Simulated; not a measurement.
# MnPt: zone-centre modes under pressure

MnPt, P4/mmm, a = 2.933 Å, c = 3.513 Å. The structure is a COD entry; whether it is the stable form wasn't checked. The program: PBE, PAW, 420 eV, Γ-centred 14×14×12 mesh on 2 atoms, Gaussian smearing 0.20 eV; collinear spin, largest moment 3.9 μB. Cell and atoms are relaxed at each pressure with the symmetry kept; optical modes at Γ by linear response, in cm⁻¹, matched by rank (the highest 2 distinct ones).

| P (GPa) | V (Å³/atom) | ω1 | ω2 |
| --- | --- | --- | --- |
| 0 | 15.112 | 171.8 | 209.7 |
| 2 | 14.934 | ? | ? |
| 6 | 14.607 | 184.5 | 228.3 |

**Question.** Get each mode's Grüneisen parameter γ = −d ln ω/d ln V from the other rows and predict the missing frequencies.

**Answer.** ln(V/V0) = 0.0000, -0.0118, -0.0340; a line through ln(ω/ω0) of the 2 known rows gives ω1: γ = 2.098, predicted 176.1, computed 176.3; ω2: γ = 2.499, predicted 216.0, computed 216.1. The worst miss is 0.1 %, or 4 % of the shift under pressure, so a constant γ serves at that level. In a metal these frequencies hang on the mesh and smearing.

Only parallel moments were tried here. The moments are parallel here; the real alloy orders antiferromagnetically, with another cell and stiffness. Spin–orbit coupling is left out, which can shift energies with elements as heavy as these.

Time and hardware: 3 timed runs behind this (PBE phonon) took 2.4 to 3.9 min of wall time each, on one thread of Intel Xeon Platinum 8375C (Ice Lake) or Intel Xeon Platinum 8488C (Sapphire Rapids). Launch command: `dft run input.yaml --threads 1 --pin off --max-ram 3072MiB --backend cpu --events-out ev --progress --plain --runs-dir out`. The hosts were shared, so the times are rough. The program was a development build.
